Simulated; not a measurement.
Crystal: NaMgF3.

```
Mg Na F
1.0
     3.95084    0.00000    0.00000
     0.00000    3.95084    0.00000
     0.00000    0.00000    3.95084
Mg Na F
1 1 3
Direct
  0.50000 0.50000 0.50000
  0.00000 0.00000 0.00000
  0.00000 0.50000 0.50000
  0.50000 0.00000 0.50000
  0.50000 0.50000 0.00000
```

The cell comes from a database or a generator and needn't be the stable form of this composition.

Program: an electronic-structure code. Alike in all runs: task band structure; potentials or basis all-electron LAPW, scalar-relativistic; no spin polarisation; cell as given; k mesh 7 × 7 × 7; smearing fermi-dirac 0.05 eV; basis error allowed 0.002 eV/atom.

Problem. Order these runs on this cell by their band gap on the k mesh, lowest first.
A. level PBEsol; cutoff (eV) 340
B. level LDA; cutoff (eV) 340
C. level r2SCAN; cutoff (eV) 341

Solution. B (5.66 eV), A (5.87 eV), C (6.86 eV).

A k mesh can miss the band edges.

Wall times with 5 atoms in the input: PBEsol band structure, 11 s; LDA band structure, 12 s; r2SCAN band structure, 15 s. They ran on 4 threads of Intel Xeon at 2.5 GHz (Skylake/Cascade Lake). This isn't a like-for-like benchmark. The hosts were shared with other jobs. The program was a development build.
